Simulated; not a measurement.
# SnS (Fm-3m): a series of runs, part 2 of 2

The steps go on from the part before.

**3. Relaxation of cell and atoms, LDA, target pressure 2 GPa, at which the enthalpy is minimised**

Contents of input.yaml:

```yaml
crystal:
  lattice:
    - [0.0, 2.9, 2.9]
    - [2.9, 0.0, 2.9]
    - [2.9, 2.9, 0.0]
  atoms:
    - { symbol: Sn, position: [0.5, 0.5, 0.5] }
    - { symbol: S, position: [0.0, 0.0, 0.0] }
kpoints:
  mp_grid: { grid: [8, 8, 8] }
scf:
  occupations: { method: fermi_dirac, width: 0.05 }
hamiltonian:
  xc: lda
  pseudopotentials: { kind: all_electron, lapw: { basis_error: 0.001 } }
output:
  forces: true
  stress: true
relax:
  f_tol: 0.01
  max_steps: 60
  cell: { p_target: 2.0 }
```

Potentials or basis: all-electron LAPW, scalar-relativistic.

Run with:

```sh
$ dft run input.yaml --threads 1 --pin off --max-ram 3072MiB --backend cpu --events-out ev --progress --plain --runs-dir out
```

The log of the run:

```text
Warning: RAYON_NUM_THREADS=1 ignored (pool sized by the plan → 1); use --threads N
The last accepted step is kept in <dir> (removed where the run ends without a failure and the disk answers)
LAPW: plane waves up to 7.132 Å⁻¹, error target 1.0e-3 eV per atom; small_component_spin mean_spin; S in spheres of 1.247 Å, 14 of its electrons in bands, Dirac shells []; Sn in spheres of 1.566 Å, 22 of its electrons in bands, Dirac shells [] (how accurate: hamiltonian.pseudopotentials.lapw.basis_error, Limitations)
Engine: dft, aarch64-unknown-linux-gnu
Pseudopotentials: kind: all_electron
Pseudopotential: Sn, LAPW, valence charge 22, lapw/all_electron/scalar/gaussian/Sn, Koelling and Harmon's equation, gaussian nucleus
Pseudopotential: S, LAPW, valence charge 14, lapw/all_electron/scalar/gaussian/S, Koelling and Harmon's equation, gaussian nucleus
Functional definition: SPW92
  exchange = slater_x
  correlation = pw_c
Crystal: 2 atoms, lattice volume = 48.778 Å³
Basis set: ecut = 193.80612234898544 eV, 307 PW (Γ), exchange–correlation at level 2
Bands: 22, of which v1, the nominal top of the filled ones, is band 18 counted from 1 (17 counted from 0)
Symmetry: 48 space group operations
Space group: Fm-3m (ITA 225), of the structure as read, at distance tolerance 3.7e-5 Å
k-points: 29 of 512
Non-local potential: Sn, projectors of the file, none
Non-local potential: S, projectors of the file, none
Initial density: superposition of atomic densities (chi_scale 0.1, normalization cell, long waves kept (reshape's long-wave potential 0.00 eV rms))
Initial wavefunctions: plane waves of lowest kinetic energy (no species holds an atomic orbital)
Functional: x = slater, c = lda
iter 1 solved again at ethr=2.59e-3 eV; its pass at ethr=1.00e-1 eV (dr2=9.34e-1 eV) is discarded
SCF iter   1: F=—  HF=-178776.331057 eV  |F-HF|=—  |Δ(HF+E_count)|=         —  Δρ=2.95e-2  dr2=9.34e-1  ethr=2.59e-3  ⟨swp⟩=2.0  Hψ=4193  notcnv=0
preconditioner: auto → none  [insulator: Δε(μ)=0.376 eV  Ē_g=17.199 eV  σ=0.050 eV  W_gap=0.95  n_scr=14 (ndim 8)  ℏωp=23.8 eV  f_vac=0.003  D(μ)=0.01/eV (n_scr^D=0)  ε∞_Penn≈2.9]
iter 2 solved again at ethr=2.15e-4 eV; its pass at ethr=2.59e-3 eV (dr2=7.73e-2 eV) is discarded
SCF iter   2: F=—  HF=-178776.074381 eV  |F-HF|=—  |Δ(HF+E_count)|=   2.57e-1  Δρ=1.07e-2  dr2=7.74e-2  ethr=2.15e-4  ⟨swp⟩=2.0  Hψ=3424  notcnv=0
SCF iter   3: F=—  HF=-178776.011225 eV  |F-HF|=—  |Δ(HF+E_count)|=   6.32e-2  Δρ=4.10e-3  dr2=1.10e-2  ethr=2.15e-4  ⟨swp⟩=2.2  Hψ=2036  notcnv=0
SCF iter   4: F=—  HF=-178776.008896 eV  |F-HF|=—  |Δ(HF+E_count)|=   2.33e-3  Δρ=4.12e-4  dr2=7.71e-5  ethr=3.06e-5  ⟨swp⟩=2.0  Hψ=1916  notcnv=0
SCF iter   5: F=—  HF=-178776.008800 eV  |F-HF|=—  |Δ(HF+E_count)|=   9.58e-5  Δρ=1.21e-4  dr2=9.74e-6  ethr=2.14e-7  ⟨swp⟩=2.0  Hψ=1916  notcnv=0
SCF iter   6: F=—  HF=-178776.008796 eV  |F-HF|=—  |Δ(HF+E_count)|=   3.73e-6  Δρ=2.83e-5  dr2=6.96e-7  ethr=2.70e-8  ⟨swp⟩=2.0  Hψ=1917  notcnv=0
SCF iter   7: F=-178776.008796 eV  HF=-178776.008796 eV  |F-HF|=8.15e-10  |Δ(HF+E_count)|=   1.21e-7  Δρ=3.58e-6  dr2=6.41e-9  ethr=1.93e-9  ⟨swp⟩=2.0  Hψ=1916  notcnv=0
SCF 1 converged in 7 iterations: F = -178776.008796 eV  dr2 = 6.41e-9
relax step   1: F+E_penalty+E_count = -178776.00879635 eV  Δ(F+E_penalty+E_count) = +0.000e0 eV  max|allowed force component| = 4.026e-31 eV/Å  Δτ_max = 0.0000 Å  P = -3.357 GPa  Ω = 48.778 Å³  (7 SCF iters, accepted)
Crystal: 2 atoms, lattice volume = 42.098 Å³
Basis set: ecut = 213.80084260251067 eV, 307 PW (Γ), exchange–correlation at level 2
Initial density: handed on by an earlier stage of this run
Initial wavefunctions: those handed on with the density
iter 1 solved again at ethr=5.80e-5 eV; its pass at ethr=1.00e-1 eV (dr2=2.09e-2 eV) is discarded
SCF iter   1: F=—  HF=-178775.966066 eV  |F-HF|=—  |Δ(HF+E_count)|=         —  Δρ=5.10e-3  dr2=2.12e-2  ethr=5.80e-5  ⟨swp⟩=3.5  Hψ=3299  notcnv=0
preconditioner: auto → none  [insulator: Δε(μ)=0.646 eV  Ē_g=18.038 eV  σ=0.050 eV  W_gap=1.00  n_scr=14 (ndim 8)  ℏωp=25.6 eV  f_vac=0.011  D(μ)=0.01/eV (n_scr^D=0)  ε∞_Penn≈3.0]
iter 2 solved again at ethr=4.30e-6 eV; its pass at ethr=5.80e-5 eV (dr2=1.55e-3 eV) is discarded
SCF iter   2: F=—  HF=-178775.959243 eV  |F-HF|=—  |Δ(HF+E_count)|=   6.82e-3  Δρ=1.62e-3  dr2=1.55e-3  ethr=4.30e-6  ⟨swp⟩=2.0  Hψ=3263  notcnv=0
SCF iter   3: F=—  HF=-178775.958243 eV  |F-HF|=—  |Δ(HF+E_count)|=   1.00e-3  Δρ=7.60e-4  dr2=3.92e-4  ethr=4.30e-6  ⟨swp⟩=2.1  Hψ=1848  notcnv=0
SCF iter   4: F=—  HF=-178775.958156 eV  |F-HF|=—  |Δ(HF+E_count)|=   8.74e-5  Δρ=1.89e-4  dr2=2.41e-5  ethr=1.09e-6  ⟨swp⟩=2.0  Hψ=1846  notcnv=0
SCF iter   5: F=—  HF=-178775.958152 eV  |F-HF|=—  |Δ(HF+E_count)|=   4.07e-6  Δρ=2.52e-5  dr2=4.19e-7  ethr=6.69e-8  ⟨swp⟩=2.0  Hψ=1846  notcnv=0
SCF iter   6: F=-178775.958152 eV  HF=-178775.958152 eV  |F-HF|=1.48e-9  |Δ(HF+E_count)|=   8.20e-8  Δρ=2.82e-6  dr2=3.88e-9  ethr=1.16e-9  ⟨swp⟩=2.0  Hψ=1846  notcnv=0
SCF 2 converged in 6 iterations: F = -178775.958152 eV  dr2 = 3.88e-9
relax step   2: F+E_penalty+E_count = -178775.95815183 eV  Δ(F+E_penalty+E_count) = +5.064e-2 eV  max|allowed force component| = 2.219e-31 eV/Å  Δτ_max = 0.0000 Å  P = +7.060 GPa  Ω = 42.098 Å³  (6 SCF iters, accepted)
Crystal: 2 atoms, lattice volume = 45.098 Å³
Basis set: ecut = 204.21079020520835 eV, 307 PW (Γ), exchange–correlation at level 2
iter 1 solved again at ethr=1.14e-5 eV; its pass at ethr=1.00e-1 eV (dr2=4.09e-3 eV) is discarded
SCF iter   1: F=—  HF=-178776.036042 eV  |F-HF|=—  |Δ(HF+E_count)|=         —  Δρ=2.12e-3  dr2=4.08e-3  ethr=1.14e-5  ⟨swp⟩=3.3  Hψ=3340  notcnv=0
preconditioner: auto → none  [insulator: Δε(μ)=0.742 eV  Ē_g=17.679 eV  σ=0.050 eV  W_gap=1.00  n_scr=14 (ndim 8)  ℏωp=24.7 eV  f_vac=0.029  D(μ)=0.00/eV (n_scr^D=0)  ε∞_Penn≈3.0]
iter 2 solved again at ethr=9.87e-7 eV; its pass at ethr=1.13e-5 eV (dr2=3.55e-4 eV) is discarded
[... 13 lines left out ...]
iter 4 solved again at ethr=9.53e-11 eV; its pass at ethr=2.53e-9 eV (dr2=3.43e-8 eV) is discarded
SCF iter   4: F=-178776.031236 eV  HF=-178776.031236 eV  |F-HF|=7.54e-9  |Δ(HF+E_count)|=   2.13e-7  Δρ=6.81e-6  dr2=3.42e-8  ethr=9.53e-11  ⟨swp⟩=2.0  Hψ=3185  notcnv=0
SCF 4 converged in 4 iterations: F = -178776.031236 eV  dr2 = 3.42e-8
relax step   4: F+E_penalty+E_count = -178776.03123561 eV  Δ(F+E_penalty+E_count) = +3.416e-3 eV  max|allowed force component| = 4.437e-31 eV/Å  Δτ_max = 0.0000 Å  P = +1.949 GPa  Ω = 44.773 Å³  (4 SCF iters, accepted)
Crystal: 2 atoms, lattice volume = 44.743 Å³
Basis set: ecut = 205.28806864651176 eV, 307 PW (Γ), exchange–correlation at level 2
iter 1 solved again at ethr=1.57e-9 eV; its pass at ethr=1.00e-1 eV (dr2=5.64e-7 eV) is discarded
SCF iter   1: F=—  HF=-178776.030867 eV  |F-HF|=—  |Δ(HF+E_count)|=         —  Δρ=2.78e-5  dr2=6.74e-7  ethr=1.57e-9  ⟨swp⟩=4.5  Hψ=3312  notcnv=0
SCF iter   2: F=-178776.030866 eV  HF=-178776.030866 eV  |F-HF|=7.60e-8  |Δ(HF+E_count)|=   1.67e-7  Δρ=9.72e-6  dr2=5.92e-8  ethr=1.57e-9  ⟨swp⟩=2.0  Hψ=1879  notcnv=0
SCF 5 converged in 2 iterations: F = -178776.030866 eV  dr2 = 5.92e-8
relax step   5: F+E_penalty+E_count = -178776.03086630 eV  Δ(F+E_penalty+E_count) = +3.693e-4 eV  max|allowed force component| = 2.794e-31 eV/Å  Δτ_max = 0.0000 Å  P = +1.998 GPa  Ω = 44.743 Å³  (2 SCF iters, accepted)
iter 1 solved again at ethr=1.65e-10 eV; its pass at ethr=1.00e-1 eV (dr2=5.93e-8 eV) is discarded
SCF iter   1: F=—  HF=-178776.030867 eV  |F-HF|=—  |Δ(HF+E_count)|=         —  Δρ=9.73e-6  dr2=5.93e-8  ethr=1.65e-10  ⟨swp⟩=3.0  Hψ=3102  notcnv=0
SCF iter   2: F=-178776.030867 eV  HF=-178776.030867 eV  |F-HF|=1.30e-8  |Δ(HF+E_count)|=   2.63e-8  Δρ=5.25e-6  dr2=2.32e-8  ethr=1.65e-10  ⟨swp⟩=2.7  Hψ=1904  notcnv=0
SCF 6 converged in 2 iterations: F = -178776.030867 eV  dr2 = 2.32e-8
relax step   6: F+E_penalty+E_count = -178776.03086680 eV  Δ(F+E_penalty+E_count) = -4.929e-7 eV  max|allowed force component| = 4.273e-31 eV/Å  Δτ_max = 0.0000 Å  P = +1.998 GPa  Ω = 44.743 Å³  stress off target by 1.82e-3 GPa  SCF on the basis re-selected at this cell (its energy is not comparable with the rows above)  (2 SCF iters)
basis re-selected at this cell: Δ(F+E_penalty+E_count) = -4.929e-7 eV, ΔP = +0.000 GPa vs the last step (what re-selecting the basis moved, after the strain that the cell walked since its last selection, with what the two solves' SCF thresholds leave and, on support functions, any second-order correction that the steps lacked; it is no measure of the basis error at this ecutwfc). This SCF's stress stands 1.82e-3 GPa from its target on what of the cell is left free (relax.cell.stress_tol is 5.00e-2 GPa) and its largest allowed force component is 4.27e-31 eV/Å (relax.f_tol is 1.00e-2 eV/Å): within both
SCF converged after 2 iterations
Free energy (F): -178776.030867 eV
Harris-Foulkes:  -178776.030867 eV  (|F-HF|=1.30e-8)
Internal energy: -178776.030825 eV  (E = F + TS)
E sigma→0 (E₀):  -178776.030846 eV
Entropy (-TS):   -0.000042 eV (-0.021 meV/atom)
Fermi energy:    12.004999 eV
--- Per-component energies (eV) ---
  E_band       = -1934.719050
  E_kinetic    = 187456.011763
  E_xc         = -5016.103492
  E_electrostatic = -361215.939096  (all electrons and nuclei)
  E_smearing   = -0.000042  (= −TS)
  E_closure    = 0.000000  (closes the sum)
  E_atoms      = -178765.997929  (free atoms, spherical and without spin; not in F)
  Σ components = -178776.030867   (vs F -178776.030867, Δ=0.00e0)
  Basis errors (estimates in eV, not in F): energy 3.5e-4 per atom: plane waves 3.4e-4 (1.9e-4 summed), levels above the bands 1.3e-41, relativity 1.7e-9, radial functions 1.0e-5, core shells 3.0e-9; eigenvalues (radial functions only) 2.7e-6; not estimated: angular momenta, meshes, grids; target (lapw.basis_error) 1.0e-3; muffin-tin radii S 1.212 Å, Sn 1.521 Å
--- Forces (eV/Å), atoms counted from 1 ---
  atom   1  Sn     0.00000000    -0.00000000    -0.00000000
  atom   2  S     -0.00000000     0.00000000     0.00000000
  max |Σ_I F_I| component: 3.00e-31 eV/Å
--- Stress (GPa, compression-positive) ---
        1.998183      -0.000000      -0.000000
       -0.000000       1.998183      -0.000000
       -0.000000      -0.000000       1.998183
  P = ⅓ Tr σ = 1.9982 GPa (19.982 kbar)
--- Relaxed structure (5 steps of the walk, 5 accepted, 1 SCFs on fresh bases) ---
  F+E_penalty+E_count = -178776.03086680 eV   max|allowed force component| = 4.273e-31 eV/Å   (the final SCF, on the basis selected at the relaxed cell)
  cell:  # Å, volume = 44.7435 Å³
    - [-2.34068652474075e-34, 2.8177333331566077, 2.8177333331566077]
    - [2.8177333331566077, -1.3136506051015574e-34, 2.8177333331566077]
    - [2.8177333331566077, 2.8177333331566077, -1.8351300837225522e-33]
  atoms:
    - { symbol: Sn, position: [0.5, 0.5, 0.5] }
    - { symbol: S, position: [1.3835703623472414e-35, 1.5219273985817707e-35, -4.289068123276264e-35] }
```

It took 20 s on 1 thread of Arm Neoverse V1, shared host; peak memory 0.28 GiB.

What came out:

| Property | Result |
| --- | --- |
| Free energy | -178776.0309 eV |
| Relaxed volume | 22.37 Å³/atom |
| Relaxed cell | a = 3.985 Å, b = 3.985 Å, c = 3.985 Å, α = 60.00°, β = 60.00°, γ = 60.00° |
| Space group after relaxing (to 0.05 Å) | Fm-3m (No. 225) |
| Energy change on relaxing (the enthalpy is what falls) | -11.0 meV/atom |
| Ionic steps | 6 |
| Pressure after relaxing | 2.0 GPa |
| Band gap on the k mesh | 0.76 eV |

Step by step:
| step | energy change (eV) | largest force (eV/Å) | volume (Å³) |
| --- | --- | --- | --- |
| 1 | 0.0000 | 0.0000 | 48.78 |
| 2 | 0.0506 | 0.0000 | 42.10 |
| 3 | -0.0259 | 0.0000 | 45.10 |
| 4 | -0.0224 | 0.0000 | 44.77 |
| 5 | -0.0221 | 0.0000 | 44.74 |
| 6 | -0.0221 | 0.0000 | 44.74 |

Final structure:
```xyz
2
Lattice="0.0000 2.8177 2.8177 2.8177 0.0000 2.8177 2.8177 2.8177 0.0000" Properties=species:S:1:pos:R:3 pbc="T T T"
Sn    2.8177    2.8177    2.8177
S     0.0000    0.0000    0.0000
```

Caveat: spin-orbit coupling is left out, which moves the levels of the heavy elements.

**4. Relaxation of cell and atoms, LDA, target pressure 5 GPa, at which the enthalpy is minimised**

input.yaml, as its differences from that of step 3:

```diff
@@ -21,2 +21,2 @@
   max_steps: 60
-  cell: { p_target: 2.0 }
+  cell: { p_target: 5.0 }
```

Run with:

```sh
$ dft run input.yaml --threads 1 --pin off --max-ram 3072MiB --backend cpu --events-out ev --progress --plain --runs-dir out
```

It took 18 s on 1 thread of Arm Neoverse V1, shared host; peak memory 0.28 GiB.

The run converged. Its results:

```
Free energy                                            : -178775.9953 eV
Relaxed volume                                         : 21.54 Å³/atom
Relaxed cell                                           : a = 3.935 Å, b = 3.935 Å, c = 3.935 Å, α = 60.00°, β = 60.00°, γ = 60.00°
Space group after relaxing (to 0.05 Å)                 : Fm-3m (No. 225)
Energy change on relaxing (the enthalpy is what falls) : +6.8 meV/atom
Ionic steps                                            : 5
Pressure after relaxing                                : 5.0 GPa
Band gap on the k mesh                                 : 0.71 eV
```

The path:
```csv
step,energy change (eV),largest force (eV/Å),volume (Å³)
1,0.0000,0.0000,48.78
2,0.0556,0.0000,41.99
3,0.0075,0.0000,43.29
4,0.0135,0.0000,43.09
5,0.0135,0.0000,43.09
```

Final structure:
```
Sn S
1.0
     0.00000    2.78257    2.78257
     2.78257    0.00000    2.78257
     2.78257    2.78257    0.00000
Sn S
1 1
Direct
  0.50000 0.50000 0.50000
  0.00000 0.00000 0.00000
```

Caveat: spin-orbit coupling is left out, which moves the levels of the heavy elements. LDA usually gives volumes a few per cent too small.

**5. Overview**

```csv
cell,gap on the mesh (eV),pressure (GPa)
relaxed,0.72,0.0
relaxed to 2 GPa,0.76,2.0
relaxed to 5 GPa,0.71,5.0
```

Alike in all rows: task relaxation of cell and atoms; level LDA; potentials or basis all-electron LAPW, scalar-relativistic; no spin polarisation; k mesh 8 × 8 × 8; smearing fermi-dirac 0.05 eV; basis error allowed 0.001 eV/atom.

Caveats: spin-orbit coupling is left out, which moves the levels of the heavy elements.

Compare energies only between runs with the same functional and basis.
